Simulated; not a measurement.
Runs of the program on LiBr. The structure is cubic, space group Fm-3m (No. 225). Conventional cell: a = 5.501 Å, b = 5.501 Å, c = 5.501 Å, α = 90.00°, β = 90.00°, γ = 90.00°. Br (site symmetry m-3m) has 6 Li at 2.75 Å as nearest neighbours. Around Li (site symmetry m-3m) lie 6 Br at 2.75 Å.

| task | level | potentials or basis | spin | cutoff (eV) | smearing | basis error allowed | gap on the mesh (eV) | pressure (GPa) |
| --- | --- | --- | --- | --- | --- | --- | --- | --- |
| single point | LDA | all-electron LAPW, scalar-relativistic | collinear, ferromagnetic start | 142 | gaussian 0.05 eV | 0.001 eV/atom | 4.64 | -2.8 |
| single point | RPBE | all-electron LAPW, scalar-relativistic | off | 141 | gaussian 0.02 eV | 0.001 eV/atom | 5.16 | 1.7 |
| single point | PBE | all-electron LAPW, scalar-relativistic | off | 142 | gaussian 0.05 eV | 0.001 eV/atom | (a) | 0.1 |
| electron localisation function | PBEsol+D4 | all-electron PAW datasets made for the crystal | off | 180 | gaussian 0.05 eV | - | 4.76 | (b) |
| single point | BLYP | all-electron LAPW, scalar-relativistic | off | 142 | gaussian 0.05 eV | 0.001 eV/atom | 5.09 | 1.7 |
| single point | PBEsol | all-electron LAPW, scalar-relativistic | off | 141 | gaussian 0.1 eV | 0.001 eV/atom | 4.76 | (c) |

Alike in all rows: cell as given; k mesh 8 × 8 × 8.

Problem. Estimate the missing entries.

Solution. (a) 4.94; (b) -1.9; (c) -1.3.

Caveats: the starting moments weren't kept (some runs).

A k mesh can miss the band edges, and the runs leave out spin-orbit coupling on Br.

The runs don't all hold the same shells in valence.

Timing: 6 timed runs behind this (inputs of 2 atoms) took 2.4 to 8 s of wall time each (median 2.9 s), on one thread of Arm Neoverse V1. For example: PBE single point, 2.8 s; BLYP single point, 2.9 s; RPBE single point, 2.9 s; PBEsol single point, 3.3 s; LDA single point, 8 s. Launch command: `dft run input.yaml --threads 1 --pin off --max-ram 3072MiB --backend cpu --events-out ev --progress --plain --runs-dir out`. This isn't a like-for-like benchmark. The hosts were shared with other jobs. The program was a development build.
